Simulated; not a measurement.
# NbCl4 at fixed geometry

One self-consistent run on NbCl4 (a crystal from a database, its volume scaled a little), nothing relaxed, to see whether it is a metal or has a gap, how the charge is shared and how far the cell is from equilibrium.

All numbers below are computed with an electronic-structure code (DFT, PBE, no spin polarisation, plane waves, PAW).

## (1) The cell

Symmetry: C2/m, No. 12, monoclinic system. Conventional cell: a = 11.728 Å, b = 6.768 Å, c = 8.074 Å, α = 90.00°, β = 131.56°, γ = 90.00°. Cl (site symmetry m) has 2 Nb at 2.39 Å as nearest neighbours. Cl (site symmetry 1) is surrounded by 1 Nb at 2.27 Å. Cl (site symmetry m) is surrounded by 2 Nb at 2.41 Å. Around Nb (site symmetry 2) lie 6 Cl at 2.27 to 2.41 Å.

Coordinates:

```
Cl Nb
1.0
     0.00000    6.76785    0.00000
     3.89001   -3.38393    4.38777
     4.18420    3.38393   -4.38777
Cl Nb
8 2
Direct
  0.66734 0.19182 0.85714
  0.33266 0.80818 0.14286
  0.26673 0.74410 0.69806
  0.22069 0.25590 0.30194
  0.73327 0.25590 0.30194
  0.77931 0.74410 0.69806
  0.21320 0.24133 0.81493
  0.78680 0.75867 0.18507
  0.22198 0.00000 0.00000
  0.77802 0.00000 0.00000
```

It is a restart: the density comes from an earlier run on this cell.

## (2) The run

The input, input.yaml:

```yaml
crystal:
  lattice:
    - [0.0, 6.767854, 0.0]
    - [3.890013, -3.383927, 4.387767]
    - [4.184196, 3.383927, -4.387767]
  atoms:
    - { symbol: Cl, position: [0.66734, 0.19182, 0.85714] }
    - { symbol: Cl, position: [0.33266, 0.80818, 0.14286] }
    - { symbol: Cl, position: [0.26673, 0.7441, 0.69806] }
    - { symbol: Cl, position: [0.22069, 0.2559, 0.30194] }
    - { symbol: Cl, position: [0.73327, 0.2559, 0.30194] }
    - { symbol: Cl, position: [0.77931, 0.7441, 0.69806] }
    - { symbol: Cl, position: [0.2132, 0.24133, 0.81493] }
    - { symbol: Cl, position: [0.7868, 0.75867, 0.18507] }
    - { symbol: Nb, position: [0.22198, 0.0, 0.0] }
    - { symbol: Nb, position: [0.77802, 0.0, 0.0] }
  symmetry: { tolerance: 0.0003 }
kpoints:
  mp_grid: { grid: [5, 5, 5], shift: [0, 0, 0] }
  band_path:
    path:
      - [0.0, 0.0, 0.0]
      - [0.79738897, -0.39869449, 0.39869449]
      - [0.20261103, -0.60130551, 0.60130551]
      - [0.0, -0.5, 0.5]
      - [0.0, 0.0, 0.0]
      - [0.0, -0.5, 0.0]
      - [0.48916466, -0.74458233, 0.24458233]
      - [0.51083534, -0.25541767, -0.24458233]
      - [0.0, 0.0, -0.5]
      - [0.0, 0.0, 0.0]
      - [0.5, -0.5, 0.0]
    npoints: 6
magnetization:
  spin_polarized: false
scf:
  occupations: { method: gaussian, width: 0.0119 }
  lower_state_search: "off"
  max_iter: 200
hamiltonian:
  pseudopotentials: { kind: paw }
  xc: pbe
basis:
  ecutwfc: 420
  fft_grid_basis: typed
output:
  forces: true
  stress: true
  eigenvalues: true
  bader: true
  populations: true
  elf: true
  write_potential: true
  volumetric_format: npy
  dos:
    e_range: [-12, 8]
    de: 0.05
    projected: { site_lists: { Cl: [Cl], Nb: [Nb] } }
checkpoint:
  read: saved_state
```

The log of the run:

```text
Warning: checkpoint.read: basis.xc_grid differs: saved 1, current 2 (points along each axis for each point of the dense box; where the key is left out runs that use forces, runs that use the stress, dielectric runs by a finite field, finite-displacement phonons, runs of phonons.displacement_patterns under a GGA or a meta-GGA, phonons by method: dfpt, dielectric runs by the response, runs on support functions, runs on PAW files under a meta-GGA or a hybrid on one, runs at kind: all_electron or under a hybrid on a GGA, runs under a text's formulas of a gradient, and runs on PAW files that evaluate rPW86 or Becke's exchange or LYP's correlation can take a finer level, which can go by the root key accuracy; a number is taken as typed: the saved number, typed, holds this deck to the state's level, where the deck is accepted there); the SCF iterates at this deck's level from the saved density; a trajectory continued from that state goes on on another energy surface; basis.xc_grid: 1, typed and accepted, keeps it on the saved one
Warning: RAYON_NUM_THREADS=1 ignored (pool sized by the plan → 1); use --threads N
Engine: dft, aarch64-unknown-linux-gnu
Pseudopotentials: kind: paw
Pseudopotential: Cl, paw, valence charge 7, recommended cutoff 420 eV (normal), Cl.paw
Pseudopotential: Nb, paw, valence charge 13, recommended cutoff 420 eV (normal), Nb.paw
Functional definition: PBE
  parameter kappa = 0.804
  parameter beta = 0.06672455060314922
  exchange = pbe_x(kappa = kappa, mu = beta*pi^2/3)
  correlation = pbe_c(beta = beta)
Crystal: 10 atoms, lattice volume = 239.770 Å³
Basis set: ecut = 420 eV, 4721 PW (Γ), exchange–correlation on 96×96×96 points (8 copies of the dense FFT grid, shifted against one another)
Bands: 51, of which v1, the nominal top of the filled ones, is band 41 counted from 1 (40 counted from 0)
Symmetry: 4 space group operations
Space group: C2/m (ITA 12), of the structure as read, at distance tolerance 1.9e-3 Å
k-points: 39 of 125
Non-local potential: Cl, projectors of the file, l = 0: 2, l = 1: 2, l = 2: 2
Non-local potential: Nb, projectors of the file, l = 0: 3, l = 1: 2, l = 2: 2, l = 3: 1
PAW form: soft (Blöchl's): semilocal exchange-correlation on the pseudo side does not see the compensation charge
PAW one-centre angular grid: Cl, 110 points (default); XC on 64 Gauss nodes
PAW one-centre angular grid: Nb, 590 points (default); XC on 64 Gauss nodes
Initial density: read from a saved state, or passed on in memory by an earlier SCF of this step, an earlier step, the calling program or the single point that the run made first
Initial wavefunctions: pseudopotential atomic-orbital guess
Functional: x = pbe(κ = 0.804, μ = 0.2195149727645171), c = pbe(β = 0.06672455060314922)
iter 1 solved again at ethr=2.69e-7 eV; its pass at ethr=3.10e-3 eV (dr2=2.21e-4 eV) is discarded
SCF iter   1: F=—  HF=-17752.771853 eV  |F-HF|=—  |Δ(HF+E_count)|=         —  Δρ=4.09e-4  dr2=6.88e-4  ethr=2.69e-7  ⟨swp⟩=4.3  Hψ=13944  notcnv=0
eigensolver tolerance schedule calibrated: the retry pair's looser diagonalisation under-reported the residual by θ = 0.68 (0.17/decade); ethr = c·dr2/N_el runs at the constant in force after the calibration composes with the one it found (an armed cap, an earlier calibration), c = 3.6e-2
preconditioner: auto → Resta (q_TF=auto, 2.282 Å⁻¹)  ε∞=5.2  [insulator: Δε(μ)=0.866 eV  Ē_g=9.468 eV  σ=0.012 eV  W_gap=1.00  n_scr=48 (ndim 8)  ℏωp=19.5 eV  f_vac=0.060  D(μ)=0.00/eV (n_scr^D=0)  ε∞_Penn≈5.2]
SCF iter   2: F=—  HF=-17752.772584 eV  |F-HF|=—  |Δ(HF+E_count)|=   7.31e-4  Δρ=1.93e-4  dr2=4.33e-5  ethr=2.69e-7  ⟨swp⟩=2.0  Hψ=3101  notcnv=0
SCF iter   3: F=—  HF=-17752.772758 eV  |F-HF|=—  |Δ(HF+E_count)|=   1.75e-4  Δρ=1.00e-4  dr2=1.43e-5  ethr=1.89e-8  ⟨swp⟩=2.0  Hψ=3096  notcnv=0
SCF iter   4: F=—  HF=-17752.772834 eV  |F-HF|=—  |Δ(HF+E_count)|=   7.58e-5  Δρ=4.59e-5  dr2=3.79e-6  ethr=6.22e-9  ⟨swp⟩=2.0  Hψ=2978  notcnv=0
SCF iter   5: F=—  HF=-17752.772852 eV  |F-HF|=—  |Δ(HF+E_count)|=   1.82e-5  Δρ=1.00e-5  dr2=2.12e-7  ethr=1.65e-9  ⟨swp⟩=2.0  Hψ=3276  notcnv=0
SCF iter   6: F=-17752.772853 eV  HF=-17752.772853 eV  |F-HF|=1.38e-8  |Δ(HF+E_count)|=   9.39e-7  Δρ=1.32e-6  dr2=5.21e-9  ethr=4.36e-11  ⟨swp⟩=11.3  Hψ=13456  notcnv=0
SCF 1 converged in 6 iterations: F = -17752.772853 eV  dr2 = 5.21e-9
NSCF: frozen V_eff on 61 k-points
SCF converged after 6 iterations
Free energy (F): -17752.772853 eV
Harris-Foulkes:  -17752.772853 eV  (|F-HF|=1.38e-8)
Internal energy: -17752.772853 eV  (E = F + TS)
E sigma→0 (E₀):  -17752.772853 eV
Fermi energy:    5.391503 eV
--- Per-component energies (eV) ---
  E_band       = -612.800366
  E_kinetic    = 2085.915936
  E_local      = -5481.186655  (includes V_loc(G=0)·N_el)
  E_nonlocal   = 463.915680
  E_hartree    = 1955.056016
  E_xc         = -1209.863156
  E_vxc        = -1404.365559  (∫ρ·V_xc dr)
  E_paw        = -11419.187348  (= ΣΔE_a)
  E_vpaw       = -187.191027  (= ΣTr[D̂ρ^β])
  E_aug_tail   = 0.000739  (compensation charges beyond the density's cutoff)
  E_ewald      = -4147.424065
  E_smearing   = -0.000000  (= −TS)
  E_closure    = 0.000000  (closes the sum)
  Σ components = -17752.772853   (vs F -17752.772853, Δ=0.00e0)
--- Forces (eV/Å), atoms counted from 1 ---
  atom   1  Cl     0.15856509     0.00000000     2.24592289
  atom   2  Cl    -0.15856509    -0.00000000    -2.24592289
  atom   3  Cl    -0.88502652    -0.04538330     0.10764866
  atom   4  Cl     0.88502652    -0.04538330    -0.10764866
  atom   5  Cl     0.88502652     0.04538330    -0.10764866
  atom   6  Cl    -0.88502652     0.04538330     0.10764866
  atom   7  Cl     0.06396100     0.00000000     0.59803968
  atom   8  Cl    -0.06396100    -0.00000000    -0.59803968
  atom   9  Nb     0.00000000    -1.13503076    -0.00000000
  atom  10  Nb     0.00000000     1.13503076     0.00000000
  max |Σ_I F_I| component: 1.11e-16 eV/Å
--- Stress (GPa, compression-positive) ---
        7.225069       0.000000      -0.030014
        0.000000       7.380328       0.000000
       -0.030014       0.000000       7.682700
  P = ⅓ Tr σ = 7.4294 GPa (74.294 kbar)
--- Band table (eV; the first three rows and the last of 39) ---
  k-point 0: bands = ["-50.7341", "-50.7014", "-27.1017", "-27.0667", "-26.9451", "-26.7690", "-26.6926", "-26.5627", "-11.2757", "-10.7000", "-10.3417", "-10.2437", "-9.9935", "-9.8288", "-9.6126", "-9.3374", "-0.8972", "-0.8683", "-0.5344", "-0.3033", "-0.1245", "0.0259", "0.2287", "0.2935", "0.3680", "0.5088", "1.0398", "1.6618", "1.7364", "2.0076", "2.1489", "2.2642", "2.4312", "2.8561", "2.8663", "2.9413", "3.0997", "3.2398", "3.3860", "3.6062", "4.9252", "5.8237", "6.1372", "6.5261", "6.9190", "7.3004", "8.8239", "8.9747", "9.0354", "9.5870", "10.7952"]
  k-point 1: bands = ["-50.7341", "-50.7014", "-27.1018", "-27.0666", "-26.9451", "-26.7690", "-26.6925", "-26.5627", "-11.2515", "-10.7018", "-10.3458", "-10.2558", "-9.9787", "-9.8180", "-9.6498", "-9.3534", "-0.8730", "-0.8203", "-0.4979", "-0.1589", "-0.1083", "-0.0024", "0.3349", "0.3365", "0.4085", "0.6083", "1.0527", "1.6547", "1.7654", "1.9000", "2.0371", "2.2383", "2.2835", "2.6367", "2.8576", "2.9208", "2.9253", "3.0728", "3.3153", "3.6127", "4.9357", "5.8923", "6.1513", "6.6109", "6.9006", "7.3112", "8.8262", "8.9679", "9.0257", "9.5592", "11.2038"]
  k-point 2: bands = ["-50.7341", "-50.7014", "-27.1018", "-27.0666", "-26.9451", "-26.7690", "-26.6925", "-26.5627", "-11.2096", "-10.7059", "-10.3530", "-10.2689", "-9.9642", "-9.7989", "-9.7077", "-9.3810", "-0.8534", "-0.7828", "-0.4445", "-0.0462", "0.0850", "0.1726", "0.4134", "0.5019", "0.5233", "0.7060", "1.0291", "1.5831", "1.7533", "1.8056", "1.9104", "1.9759", "2.0576", "2.3001", "2.6332", "2.7894", "2.9575", "2.9601", "3.1263", "3.6241", "4.9462", "5.9925", "6.1720", "6.7159", "6.8719", "7.3248", "8.8368", "8.9735", "9.0267", "9.5216", "12.1249"]
  k-point 38: bands = ["-50.7321", "-50.7034", "-27.0987", "-27.0697", "-26.8917", "-26.7575", "-26.7044", "-26.6198", "-10.9529", "-10.6694", "-10.6494", "-10.2977", "-9.9310", "-9.8173", "-9.6177", "-9.4857", "-0.6624", "-0.5673", "-0.1091", "0.0467", "0.1547", "0.2999", "0.3524", "0.5305", "0.5757", "0.6595", "0.8362", "1.0127", "1.0456", "1.6252", "2.0477", "2.0869", "2.3552", "2.6098", "2.6716", "2.7776", "2.9281", "2.9464", "3.0620", "3.2818", "4.6070", "5.9463", "6.3487", "6.5080", "6.8239", "7.4558", "7.8832", "9.2064", "9.7275", "9.8156", "12.5252"]
--- Löwdin populations: 10 sites ---
  site symbol       q [e]
     0     Cl      7.1175
     1     Cl      7.1175
     2     Cl      7.1777
     3     Cl      7.1777
     4     Cl      7.1777
     5     Cl      7.1777
     6     Cl      7.0659
     7     Cl      7.0659
     8     Nb     12.2471
     9     Nb     12.2471
  spilling = 0.005221 (of n_electrons = 82.000000)
--- Bader charges: 10 sites ---
  site symbol  charge [e]  shift [e]
     0     Cl     -0.5313     0.0004
     1     Cl     -0.5313     0.0004
     2     Cl     -0.4749     0.0003
     3     Cl     -0.4749     0.0003
     4     Cl     -0.4749     0.0003
     5     Cl     -0.4749     0.0003
     6     Cl     -0.5240     0.0005
     7     Cl     -0.5240     0.0005
     8     Nb      2.0051     0.0016
     9     Nb      2.0050     0.0016
  estimated error of the sums over rays = 5.6e-4 e
```

Run time: 2.2 min. Hardware: 1 thread of an Arm CPU, shared host; peak memory 0.77 GiB.

## (3) How far from equilibrium

Sizes of the largest forces and where they point against the nearest neighbour:

| atom | force (eV/Å) | nearest | distance (Å) | direction |
| --- | --- | --- | --- | --- |
| Cl1 | 2.252 | Nb10 | 2.39 | (others are as near) |
| Cl2 | 2.252 | Nb9 | 2.39 | (others are as near) |
| Nb9 | 1.135 | Cl4 | 2.27 | (others are as near) |
| Nb10 | 1.135 | Cl5 | 2.27 | (others are as near) |
| Cl3 | 0.893 | Nb9 | 2.27 | away from it |
| Cl4 | 0.893 | Nb9 | 2.27 | away from it |
| Cl6 | 0.893 | Nb10 | 2.27 | away from it |
| Cl5 | 0.893 | Nb10 | 2.27 | away from it |

Diagonalising the stress gives 7.22, 7.38, 7.68 GPa, so P = 7.43 GPa (positive in compression).

## (4) Band structure

bands.tsv at the labelled points (eV, zero at the valence-band top on the mesh):

| point | band 39 | band 40 | band 41 | band 42 | band 43 | band 44 |
| --- | --- | --- | --- | --- | --- | --- |
| Γ | -1.57 | -1.35 | -0.03 | 0.86 | 1.18 | 1.57 |
| C | -1.84 | -1.67 | -0.14 | 1.31 | 1.34 | 1.96 |
| C2 | -1.84 | -1.67 | -0.14 | 1.31 | 1.34 | 1.96 |
| Y2 | -1.99 | -1.45 | 0.00 | 1.33 | 1.37 | 1.98 |
| Γ | -1.57 | -1.35 | -0.03 | 0.86 | 1.18 | 1.57 |
| M2 | -1.73 | -1.36 | -0.01 | 0.98 | 1.17 | 1.72 |
| D | -1.89 | -1.65 | -0.38 | 0.97 | 1.45 | 1.47 |
| D2 | -1.89 | -1.65 | -0.38 | 0.97 | 1.45 | 1.47 |
| A | -1.88 | -1.33 | -0.01 | 1.05 | 1.22 | 1.77 |
| Γ | -1.57 | -1.35 | -0.03 | 0.86 | 1.18 | 1.57 |
| L2 | -1.89 | -1.66 | -0.37 | 0.95 | 1.44 | 1.46 |

The same bands between the corners:

```
distance (1/Å)  band 41  band 42
          0.00    -0.03     0.86
          0.25    -0.26     0.92
          0.49    -0.36     1.07
          0.74    -0.14     1.31
          1.04    -0.34     1.07
          1.34    -0.34     1.07
          1.64    -0.14     1.31
          1.71    -0.07     1.33
          1.77    -0.02     1.33
          1.83     0.00     1.33
          2.07     0.00     1.25
          2.31    -0.02     0.99
          2.55    -0.03     0.86
          2.73    -0.02     0.90
          2.91    -0.01     0.95
          3.09    -0.01     0.98
          3.24    -0.12     0.99
          3.39    -0.29     0.98
          3.54    -0.38     0.97
          3.78    -0.37     0.95
          4.02    -0.37     0.95
          4.26    -0.38     0.97
          4.41    -0.31     1.01
          4.57    -0.13     1.05
          4.73    -0.01     1.05
          4.90    -0.02     1.01
          5.08    -0.03     0.91
          5.25    -0.03     0.86
          5.45    -0.14     0.89
          5.65    -0.30     0.94
          5.86    -0.37     0.95
```

## (5) Total and projected density of states

States per cell by energy window, from dos.tsv and pdos.tsv (tetrahedra; eV from the Fermi level):

| from | to | total | Cl p | Nb d |
| --- | --- | --- | --- | --- |
| -5.0 | -4.5 | 7.18 | 5.67 | 1.15 |
| -4.5 | -4.0 | 3.77 | 3.29 | 0.37 |
| -4.0 | -3.5 | 2.83 | 2.52 | 0.26 |
| -3.5 | -3.0 | 6.78 | 6.35 | 0.29 |
| -3.0 | -2.5 | 6.72 | 6.41 | 0.23 |
| -2.5 | -2.0 | 6.20 | 6.04 | 0.10 |
| -2.0 | -1.5 | 1.15 | 1.13 | 0.01 |
| -1.5 | -1.0 | 0.00 | 0.00 | 0.00 |
| -1.0 | -0.5 | 1.54 | 0.23 | 1.25 |
| -0.5 | 0.0 | 0.46 | 0.09 | 0.35 |
| 0.0 | 0.5 | 0.03 | 0.01 | 0.02 |
| 0.5 | 1.0 | 3.76 | 1.17 | 2.47 |
| 1.0 | 1.5 | 2.87 | 0.79 | 1.95 |
| 1.5 | 2.0 | 1.96 | 0.45 | 1.45 |
| 2.0 | 2.5 | 1.43 | 0.33 | 1.03 |
| 2.5 | 3.0 | 1.29 | 0.28 | 0.84 |

On the mesh the valence top lies at -0.43 eV and the conduction bottom at 0.43 eV on this scale.

## (6) Charges

By element, from the tables in the log (a charge is positive for electrons lost): Löwdin charges also hold the electrons that the projection spills.

| element | atoms | Bader charge (e) | Bader volume (Å³) | Löwdin charge (e) |
| --- | --- | --- | --- | --- |
| Cl | 8 | -0.53 to -0.47 | 25.3 to 28.6 | -0.18 to -0.07 |
| Nb | 2 | +2.00 to +2.01 | 11.5 | +0.75 |

The Löwdin projection spills 0.5 % of the electrons and depends on the orbitals chosen; where it disagrees with Bader's partition, neither is an observable.

## (7) Fields in real space

Maps in the plane spanned by a and c at height 0.256 along b (axes of the input's cell), one cell: a runs left to right (21 points from zero), c bottom to top (21 points), 61° apart. Near the nuclei they are pseudo-fields.

Valence density. Ten steps from '0' (0.01 e/Å³) to '9' (1.86 e/Å³), finer at the low end (step k begins (100^(k/10) - 1)/99 of the way up):
```
568887643346899875434
579999864346899997534
469989975335799998643
358973996433589998643
246899997422367998642
124689997521135677542
001357776421012445431
000134554321000122211
111112232211111100000
234432111123343310001
356664310124566542102
468887531125788875312
469999863125799997532
468978985324799699743
357980996423589759863
336899997522468999974
324689997532246899875
322457776532234677764
332345565433333455554
444444444445555444444
456665443346777654334
```

ELF. Ten even steps from '0' (0.01) to '9' (0.91):
```
489998621038999985101
589989972027998998411
489857996115898899710
169843798301799999830
038987898500379999850
004899999610047999851
000489998610002688740
000026887300000024310
001000132000010000000
256530000001566300000
589987300016899872001
699999840027999998201
599989983017999999710
289846997105997479950
069952799401898438981
028987799600489868984
003899998610048999985
100378988410002789874
000013564200110135642
123210111114675211111
257763100037999841001
```

Atoms within 0.2 Å of the plane, in fractions of a and c: Cl at (0.22, 0.30), Cl at (0.73, 0.30), Cl at (0.21, 0.81).

Along short contacts, where the density is least:

| contact | length (Å) | minimum at (fraction) | density (e/Å³) | ELF |
| --- | --- | --- | --- | --- |
| Cl3–Nb9 | 2.273 | 0.50 | 0.727 | 0.37 |

## (8) Results

```
                                      quantity                                   value
                                 largest force                        2.252 eV/Å on Cl
                                      pressure                                 7.4 GPa
formation energy (elements from separate runs)                           -1.26 eV/atom
                           gap (mesh and path)                       0.86 eV, indirect
                              least direct gap                                 0.90 eV
                                 Bader charges  Cl -0.53 to -0.47, Nb +2.00 to +2.01 e
```

The levels show a gap of 0.86 eV, with the least direct gap at 0.90 eV; within 0.7 eV of the edges the states project mainly on Nb d (80 %) and Cl p (16 %) below and Nb d (66 %) and Cl p (30 %) above. A semilocal functional usually gives too small a gap. Forces reach 2.3 eV/Å, so the geometry is far from rest and the levels are not those of the relaxed cell. The atoms are not at rest: the largest force, 2.25 eV/Å, acts on Cl. Against the elements' reference phases (Cl2 molecule, Nb bcc; separate runs with the same functional) the formation energy is -1.26 eV per atom, so it is bound against them, though other compounds may compete. At 7.4 GPa the cell is compressed and would expand.
